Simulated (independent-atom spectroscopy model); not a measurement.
# NbSnS₂: ion backscattering

Material: NbSnS₂, density 5.51 g/cm³ (from a cell in the Crystallography Open Database). Simulated ion backscattering from a thin film (Rutherford cross sections with L'Ecuyer screening, mean atomic weights, no energy loss or resonances); ideal resolution, and atoms about as light as the ion give no peak.

Conditions: 2 MeV ⁴He ions, scattering angle 160°.

```
energy (keV)  assignment  relative intensity  kinematic factor  cross section (b/sr)
        1229           S                20.1            0.6145                 0.342
        1692          Nb                67.3            0.8460                  2.29
        1755          Sn               100.0            0.8773                  3.40
```

Q: How do the shares of the listed intensity compare with the atomic fractions?

A: Sn: 53.4 % of the intensity, 25.0 % of the atoms; Nb: 35.9 % of the intensity, 25.0 % of the atoms; S: 10.7 % of the intensity, 50.0 % of the atoms. The Rutherford cross section grows roughly as Z².
